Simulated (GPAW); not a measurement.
Crystal: Si2Mo.

```
Mo Si
1.0
    -1.60000    1.60000    3.93050
     1.60000   -1.60000    3.93050
     1.60000    1.60000   -3.93050
Mo Si
1 2
Direct
  0.00000 0.00000 0.00000
  0.66700 0.66700 0.00000
  0.33300 0.33300 0.00000
```

| Quantity | Value |
| --- | --- |
| Program | GPAW 26.7.0 |
| Task | relaxation of cell and atoms |
| Functional | PBE |
| Dispersion | D4 |
| Potentials or basis | GPAW PAW data sets (gpaw-data 1.2.1) |
| Cutoff | 600 eV |
| Basis | pw |
| k mesh | 7 × 7 × 7 |
| Occupations | fermi-dirac, width 0.05 eV |
| Spin | no spin polarisation |

At the start: pressure -3.4 GPa; volume 13.42 Å³/atom.

Task: Where does the relaxation end?

Result: Over 4 steps the energy falls by 3.4 meV/atom and the volume is 13.23 Å³/atom (-1.4 %); space group I4/mmm (No. 139, to 0.05 Å).

Step by step:
```
step  energy change (eV)  largest force (eV/Å)  pressure (GPa)  volume (Å³)
   1              0.0000                0.2964           -3.37        40.25
   2             -0.0038                0.2342           -2.73        40.14
   3             -0.0085                0.1192           -1.55        39.93
   4             -0.0102                0.0277           -0.01        39.68
```

Final structure:
```yaml
crystal:
  lattice:
    - [-1.59344, 1.59344, 3.90659]
    - [1.59344, -1.59344, 3.90659]
    - [1.59343, 1.59343, -3.90659]
  atoms:
    - { symbol: Mo, position: [0.00000, 0.00000, 0.00000] }
    - { symbol: Si, position: [0.66513, 0.66513, 0.00000] }
    - { symbol: Si, position: [0.33487, 0.33487, 0.00000] }
```

Caveat: the k mesh is coarse (spacing up to 0.40 Å⁻¹), so the values aren't converged; the real-space grid changes only in steps as the cell moves; pairwise dispersion overbinds metals, which lowers pressure and volume.

Time and hardware: the PBE+D4 cell relaxation behind this (3 atoms in its input) needed 3.4 min of wall time on one thread of Intel Xeon Platinum 8581C (Emerald Rapids). The host was shared with other jobs, which can slow a run.
